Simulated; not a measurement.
# TeRh: a single-point run

The task is a single-point run on TeRh. The structure is shown as the input types it.

Computed with an electronic-structure code (Kohn-Sham DFT, with the functional, basis and potentials that each input names (as first typed), unless a step's input says otherwise).

### Step 1. Starting point

The structure is hexagonal, space group P6_3/mmc (No. 194). Conventional cell: a = 4.027 Å, b = 4.027 Å, c = 5.694 Å, α = 90.00°, β = 90.00°, γ = 120.00°. Around Te (site symmetry -6m2) lie 6 Rh at 2.73 Å. Around Rh (site symmetry -3m) lie 6 Te at 2.73 Å and 2 Rh at 2.85 Å.

Structure file:

```cif
data_structure
_symmetry_space_group_name_H-M 'P6_3/mmc'
_symmetry_Int_Tables_number 194
_cell_length_a 4.0271
_cell_length_b 4.0271
_cell_length_c 5.6937
_cell_angle_alpha 90.000
_cell_angle_beta 90.000
_cell_angle_gamma 120.000
_cell_volume 79.97
loop_
_atom_site_label
_atom_site_type_symbol
_atom_site_symmetry_multiplicity
_atom_site_Wyckoff_symbol
_atom_site_fract_x
_atom_site_fract_y
_atom_site_fract_z
_atom_site_occupancy
Te1 Te 2 c 0.33333 0.66667 0.25000 1
Rh1 Rh 2 a 0.00000 0.00000 0.00000 1
```

### Step 2. The calculation

Contents of input.yaml:

```yaml
crystal:
  lattice:
    - [4.0270591426, 0.0, 0.0]
    - [-2.0135295713, 3.48753552, 0.0]
    - [0.0, 0.0, 5.69372306]
  atoms:
    - { symbol: Te, position: [0.3333333333, 0.6666666667, 0.25] }
    - { symbol: Te, position: [0.6666666667, 0.3333333333, 0.75] }
    - { symbol: Rh, position: [0.0, 0.0, 0.0] }
    - { symbol: Rh, position: [0.0, 0.0, 0.5] }
kpoints:
  mp_grid: { grid: [10, 10, 6] }
  band_path:
    path:
      - [0.0, 0.0, 0.0]
      - [0.5, 0.0, 0.0]
      - [0.3333333333, 0.3333333333, 0.0]
      - [0.0, 0.0, 0.0]
      - [0.0, 0.0, 0.5]
      - [0.5, 0.0, 0.5]
      - [0.3333333333, 0.3333333333, 0.5]
      - [0.0, 0.0, 0.5]
      - [0.5, 0.0, 0.5]
    npoints: 14
scf:
  occupations: { method: fermi_dirac, width: 0.03 }
  max_iter: 100
hamiltonian:
  xc: r2scan
  pseudopotentials: { kind: paw }
  hubbard: { sites: [{ species: Rh, l: d, u_eff: 20.0 }] }
output:
  forces: true
  stress: true
  eigenvalues: true
  efg: { contact_densities: true }
  populations: true
```

Launch:

```console
$ dft run input.yaml --threads 1 --pin off --max-ram 4096MiB --backend cpu --events-out ev --progress --plain --runs-dir out
```

Q: Will this input give a usable result? If not, why, and what should change?

This run ends as converged, with warnings (filled band counts differ across k points, gradients without spin orbit). That alone doesn't make the input a sound one.

In the input, hamiltonian.hubbard.sites is [{species: Rh, l: d, u_eff: 20.0}]. The U is far outside the few eV that correlated shells need; it reshapes the shell's occupations.

To check: delete hamiltonian.hubbard.sites.

Cost: of two timed runs behind this (inputs of 4 atoms), the shorter took 26 s of wall time and the longer 59 s, on one thread of Intel Xeon Platinum 8488C (Sapphire Rapids). The hosts were shared, so the times are rough. The program was a development build.
